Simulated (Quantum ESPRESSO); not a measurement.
# ErSi2 (P6/mmm) in Quantum ESPRESSO: single point with PBEsol

Aim: the single point of ErSi2 with PBEsol.

Everything below comes from runs of Quantum ESPRESSO 7.5. Logs are shortened: lines on timing, memory, paths and dates and some standing lists are left out, and cuts for length are marked.

## (1) The structure

It takes space group P6/mmm (No. 191, hexagonal). Conventional cell: a = 4.070 Å, b = 4.070 Å, c = 3.862 Å, α = 90.00°, β = 90.00°, γ = 120.00°. Around Er (site symmetry 6/mmm) lie 12 Si at 3.04 Å. Si (site symmetry -6m2) is surrounded by 3 Si at 2.35 Å.

The cell comes from a database or a generator and needn't be the stable form of this composition.

## (2) Single point, PBEsol, collinear spin, ferromagnetic start

Contents of run.py:

```python
import numpy as np
from ase.calculators.espresso import Espresso, EspressoProfile
from ase import Atoms

atoms = Atoms(['Er', 'Si', 'Si'],
              cell=[[4.070070606, 0.0, 0.0], [-2.035035303, 3.52478454, 0.0], [0.0, 0.0, 3.8615268]],
              scaled_positions=[[0.0, 0.0, 0.0], [0.3333333333, 0.6666666667, 0.5], [0.6666666667, 0.3333333333, 0.5]],
              pbc=True)
atoms.set_initial_magnetic_moments([3.0, 0.0, 0.0])

input_data = {
    'control': {'calculation': 'scf', 'prefix': 'pwscf', 'outdir': './tmp', 'tprnfor': True, 'tstress': True, 'disk_io': 'nowf'},
    'system': {'ecutwfc': 55.0, 'ecutrho': 440.0, 'nbnd': 25, 'input_dft': 'pbesol', 'occupations': 'smearing', 'smearing': 'fd', 'degauss': 0.00367493, 'nspin': 2},
    'electrons': {'conv_thr': 6e-10, 'electron_maxstep': 120, 'mixing_beta': 0.3},
}
pseudopotentials = {'Si': 'Si.pbe-n-rrkjus_psl.1.0.0.UPF', 'Er': 'Er.paw.z_22.atompaw.wentzcovitch.v1.2.upf'}
profile = EspressoProfile(command='mpirun -n 2 pw.x -nk 2', pseudo_dir='pseudo')
dft = Espresso(profile=profile, input_data=input_data, pseudopotentials=pseudopotentials, kpts=(8, 8, 7), koffset=(0, 0, 0))
atoms.calc = dft

print(f'energy {atoms.get_potential_energy():.8f} eV')
print('forces (eV/A)')
print(np.round(atoms.get_forces(), 6))
print('stress (eV/A^3, Voigt)')
print(np.round(atoms.get_stress(), 8))
print(f'Fermi level {dft.get_fermi_level():.4f} eV')
```

Potentials or basis: SSSP 1.3 efficiency PBE.

Launch:

```console
$ OMP_NUM_THREADS=1 python run.py
```

The log of the run:

```text
energy -12250.57280935 eV
forces (eV/A)
[[-0. -0.  0.]
 [ 0. -0.  0.]
 [ 0.  0. -0.]]
stress (eV/A^3, Voigt)
[0.0246966  0.0246966  0.01325177 0.         0.         0.        ]
Fermi level 12.6712 eV
```

espresso.pwi:

```text
&CONTROL
   calculation      = 'scf'
   tstress          = .true.
   tprnfor          = .true.
   outdir           = './tmp'
   prefix           = 'pwscf'
   disk_io          = 'nowf'
   pseudo_dir       = 'pseudo'
/
&SYSTEM
   nbnd             = 25
   ecutwfc          = 55.0
   ecutrho          = 440.0
   occupations      = 'smearing'
   degauss          = 0.00367493
   smearing         = 'fd'
   nspin            = 2
   input_dft        = 'pbesol'
   starting_magnetization(1) = 3.0
   starting_magnetization(2) = 0.0
   ntyp             = 2
   nat              = 3
   ibrav            = 0
/
&ELECTRONS
   electron_maxstep = 120
   conv_thr         = 6e-10
   mixing_beta      = 0.3
/
&IONS
/
&CELL
/
&FCP
/
&RISM
/
ATOMIC_SPECIES
Er  167.259 Er.paw.z_22.atompaw.wentzcovitch.v1.2.upf
Si  28.085 Si.pbe-n-rrkjus_psl.1.0.0.UPF

K_POINTS automatic
8 8 7  0 0 0

CELL_PARAMETERS angstrom
4.07007060600000 0.00000000000000 0.00000000000000
-2.03503530300000 3.52478454000000 0.00000000000000
0.00000000000000 0.00000000000000 3.86152680000000

ATOMIC_POSITIONS angstrom
Er  0.0000000000 0.0000000000 0.0000000000  
Si  -0.0000000002 2.3498563601 1.9307634000  
Si  2.0350353032 1.1749281799 1.9307634000
```

espresso.pwo:

```text
This program is part of the open-source Quantum ESPRESSO suite
     for quantum simulation of materials; please cite
         "P. Giannozzi et al., J. Phys.:Condens. Matter 21 395502 (2009);
         "P. Giannozzi et al., J. Phys.:Condens. Matter 29 465901 (2017);
         "P. Giannozzi et al., J. Chem. Phys. 152 154105 (2020);
     in publications or presentations arising from this work. More details at

Warning: card &CELL ignored
Warning: card &FCP ignored
Warning: card &RISM ignored

     file Er.paw.z_22.atompaw.wentzcovitch.v1.2.upf: wavefunction(s)  6S 0P 5D 0D 4F 0F renormalized

     IMPORTANT: XC functional enforced from input :
     Exchange-correlation= PBESOL
                           (   1   4  10   8   0   0   0)
     Any further DFT definition will be discarded
     Please, verify this is what you really want

     Message from routine setup:
[... 7 lines left out ...]
     --------------------
     sticks:   dense  smooth     PW     G-vecs:    dense   smooth      PW
     Sum        1789     913    253                58381    20495    3271

     Using Slab Decomposition

     bravais-lattice index     =            0
     lattice parameter (alat)  =       7.6913  a.u.
     unit-cell volume          =     373.8438 (a.u.)^3
     number of atoms/cell      =            3
     number of atomic types    =            2
     number of electrons       =        30.00
     number of Kohn-Sham states=           25
     kinetic-energy cutoff     =      55.0000  Ry
     charge density cutoff     =     440.0000  Ry
     scf convergence threshold =      6.0E-10
     mixing beta               =       0.3000
     number of iterations used =            8  plain     mixing
     Exchange-correlation= PBESOL
                           (   1   4  10   8   0   0   0)

     celldm(1)=   7.691319  celldm(2)=   0.000000  celldm(3)=   0.000000
     celldm(4)=   0.000000  celldm(5)=   0.000000  celldm(6)=   0.000000

     crystal axes: (cart. coord. in units of alat)
               a(1) = (   1.000000   0.000000   0.000000 )
               a(2) = (  -0.500000   0.866025   0.000000 )
               a(3) = (   0.000000   0.000000   0.948762 )

     reciprocal axes: (cart. coord. in units 2 pi/alat)
               b(1) = (  1.000000  0.577350 -0.000000 )
               b(2) = (  0.000000  1.154701  0.000000 )
               b(3) = (  0.000000 -0.000000  1.054006 )

     PseudoPot. # 1 for Er read from file:
     Er.paw.z_22.atompaw.wentzcovitch.v1.2.upf
     Pseudo is Projector augmented-wave + core cor, Zval = 22.0
     Generated using ATOMPAW code
     Shape of augmentation charge: BESSEL
     Using radial grid of 1114 points,  8 beta functions with:
                l(1) =   0
                l(2) =   0
                l(3) =   1
                l(4) =   1
                l(5) =   2
                l(6) =   2
                l(7) =   3
                l(8) =   3
     Q(r) pseudized with 0 coefficients

     PseudoPot. # 2 for Si read from file:
     Si.pbe-n-rrkjus_psl.1.0.0.UPF
     Pseudo is Ultrasoft + core correction, Zval =  4.0
     Generated using "atomic" code by A. Dal Corso  v.5.1
     Using radial grid of 1141 points,  6 beta functions with:
                l(1) =   0
                l(2) =   0
                l(3) =   1
                l(4) =   1
                l(5) =   2
                l(6) =   2
     Q(r) pseudized with 0 coefficients

     atomic species   valence    mass     pseudopotential
     Er               22.00   167.25900     Er( 1.00)
     Si                4.00    28.08500     Si( 1.00)

     Starting magnetic structure
     atomic species   magnetization
     Er              0.136
     Si              0.000

     24 Sym. Ops., with inversion, found

   Cartesian axes

     site n.     atom                  positions (alat units)
         1        Er     tau(   1) = (   0.0000000   0.0000000   0.0000000  )
         2        Si     tau(   2) = (  -0.0000000   0.5773503   0.4743808  )
         3        Si     tau(   3) = (   0.5000000   0.2886751   0.4743808  )

     number of k points=    40  Fermi-Dirac smearing, width (Ry)=  0.0037
                       cart. coord. in units 2pi/alat
        k(    1) = (   0.0000000   0.0000000   0.0000000), wk =   0.0022321
        k(    2) = (   0.0000000   0.0000000   0.1505722), wk =   0.0044643
        k(    3) = (   0.0000000   0.0000000   0.3011444), wk =   0.0044643
        k(    4) = (   0.0000000   0.0000000   0.4517167), wk =   0.0044643
        k(    5) = (   0.0000000   0.1443376   0.0000000), wk =   0.0133929
        k(    6) = (   0.0000000   0.1443376   0.1505722), wk =   0.0267857
[... 32 lines left out ...]
        k(   39) = (   0.2500000   0.5773503   0.3011444), wk =   0.0267857
        k(   40) = (   0.2500000   0.5773503   0.4517167), wk =   0.0267857

     Dense  grid:    58381 G-vectors     FFT dimensions: (  54,  54,  50)

     Smooth grid:    20495 G-vectors     FFT dimensions: (  40,  40,  36)

     Generating pointlists ...
     new r_m :   0.3082 (alat units)  2.3708 (a.u.) for type    1
     new r_m :   0.2382 (alat units)  1.8317 (a.u.) for type    2

     Initial potential from superposition of free atoms

     starting charge      29.9947, renormalised to      30.0000
     Starting wfcs are   40 randomized atomic wfcs
     Checking if some PAW data can be deallocated...

     Self-consistent Calculation

     iteration #  1     ecut=    55.00 Ry     beta= 0.30
     Davidson diagonalization with overlap
     ethr =  1.00E-02,  avg # of iterations =  5.7

     total energy              =    -898.14937730 Ry
     estimated scf accuracy    <       3.27563363 Ry

     total magnetization       =     0.43 Bohr mag/cell
     absolute magnetization    =     0.46 Bohr mag/cell
[... 198 lines left out ...]
     total magnetization       =     2.19 Bohr mag/cell
     absolute magnetization    =     2.63 Bohr mag/cell

     iteration # 22     ecut=    55.00 Ry     beta= 0.30
     Davidson diagonalization with overlap
     ethr =  4.32E-12,  avg # of iterations =  2.0

     Magnetic moment per site  (integrated on atomic sphere of radius R)
     atom   1 (R=0.308)  charge= 20.0216  magn=  2.3994
     atom   2 (R=0.238)  charge=  1.8134  magn= -0.0322
     atom   3 (R=0.238)  charge=  1.8134  magn= -0.0322

     End of self-consistent calculation

 ------ SPIN UP ------------

          k = 0.0000 0.0000 0.0000 (  2555 PWs)   bands (ev):

   -36.5419 -10.6012 -10.6012 -10.4928   0.5588   9.3737   9.3737   9.7902
    10.2861  10.6794  10.6794  10.8159  10.8159  10.8540  11.4717  11.7783
    11.8294  14.1595  14.1595  16.4207  16.4207  17.0016  17.6472  17.6472
    18.5059

          k = 0.0000 0.0000 0.1506 (  2573 PWs)   bands (ev):

   -36.5410 -10.5975 -10.5975 -10.5341   0.7487   9.4233   9.4740   9.4740
     9.8155  10.6933  10.6933  10.7337  10.8541  10.8561  10.8561  11.9438
    13.2510  13.4316  13.4316  16.6383  16.6383  17.5065  17.5065  17.8748
    17.8989
[... 260 lines left out ...]
          k = 0.2500 0.5774 0.4517 (  2595 PWs)   bands (ev):

   -36.5325 -10.6994 -10.6608 -10.6376   3.4949   4.3536   7.9352   9.8322
    10.0030  10.0243  10.6400  10.7781  10.7902  10.7928  10.8321  10.8370
    14.3210  14.8936  16.6998  17.0815  17.7887  18.2568  18.7266  20.0398
    20.4752

 ------ SPIN DOWN ----------

          k = 0.0000 0.0000 0.0000 (  2555 PWs)   bands (ev):

   -35.5182  -9.8759  -9.8759  -9.8323   0.4891   9.3277   9.3277  10.7976
    11.1985  11.7819  12.0905  12.3213  12.3213  12.5051  12.5051  12.9413
    13.2062  14.3033  14.3033  16.5333  16.5333  17.0291  17.8103  17.8103
    18.4091

          k = 0.0000 0.0000 0.1506 (  2573 PWs)   bands (ev):

   -35.5171  -9.8794  -9.8717  -9.8717   0.6848   9.4445   9.4445   9.4508
    11.3459  12.0907  12.2872  12.2872  12.4414  12.5241  12.5241  13.1835
    13.5098  13.6324  13.6324  16.7645  16.7645  17.6119  17.6119  17.8041
    17.9209
[... 260 lines left out ...]
          k = 0.2500 0.5774 0.4517 (  2595 PWs)   bands (ev):

   -35.5076  -9.9936  -9.9857  -9.9422   3.4210   4.2833   7.8858   9.8345
     9.9891  11.9727  12.4583  12.5084  12.6253  12.6315  12.6408  12.8732
    14.3776  14.9294  16.7203  17.1199  17.9905  18.4244  18.9343  20.1356
    20.5675

     the Fermi energy is    12.6712 ev

!    total energy              =    -900.40057278 Ry
     estimated scf accuracy    <          3.4E-10 Ry
     smearing contrib. (-TS)   =      -0.00720976 Ry
     internal energy E=F+TS    =    -900.39336302 Ry

     The total energy is F=E-TS. E is the sum of the following terms:
     one-electron contribution =    -278.00812979 Ry
     hartree contribution      =     143.71508675 Ry
     xc contribution           =     -45.13934294 Ry
     ewald contribution        =    -240.93660619 Ry
     one-center paw contrib.   =    -480.02437085 Ry

     total magnetization       =     2.19 Bohr mag/cell
     absolute magnetization    =     2.63 Bohr mag/cell

     convergence has been achieved in  22 iterations

     Forces acting on atoms (cartesian axes, Ry/au):

     atom    1 type  1   force =    -0.00000000   -0.00000000    0.00000000
     atom    2 type  2   force =     0.00000000   -0.00000000    0.00000000
     atom    3 type  2   force =     0.00000000    0.00000000   -0.00000000

     Total force =     0.000000     Total SCF correction =     0.000000

     Computing stress (Cartesian axis) and pressure

          total   stress  (Ry/bohr**3)                   (kbar)     P=      -33.46
  -0.00026898  -0.00000000  -0.00000000          -39.57       -0.00       -0.00
  -0.00000000  -0.00026898  -0.00000000           -0.00      -39.57       -0.00
   0.00000000  -0.00000000  -0.00014433            0.00       -0.00      -21.23

=------------------------------------------------------------------------------=
   JOB DONE.
=------------------------------------------------------------------------------=
```

It took 2.1 min on 2 MPI ranks of AMD EPYC 7R13 (Zen 3), shared host; peak memory 0.78 GiB.

What came out:

| Property | Result |
| --- | --- |
| Free energy | -12250.5739 eV |
| Pressure | -3.3 GPa |
| Band gap on the k mesh | none (metal or under the smearing width) |
| Net moment | 2.19 μB per cell |
| Absolute moment | 2.63 μB per cell |
| Site moments | Er +2.40; Si -0.03 μB |
| Valence electrons inside the program's atomic spheres | Er 20.02; Si 1.81 |

Stress tensor (GPa, compression positive):
```
-3.96  0.00  0.00
 0.00 -3.96  0.00
 0.00  0.00 -2.12
```

Caveat: the potentials were made for another functional, which shifts forces and pressure; the magnetic or orbital state may not be the lowest; spin-orbit coupling is left out, which moves the levels of the heavy elements; without U or exact exchange the f levels are misplaced, which can close gaps and shift moments and volumes. The state reached can hang on the start; a lower one may exist.
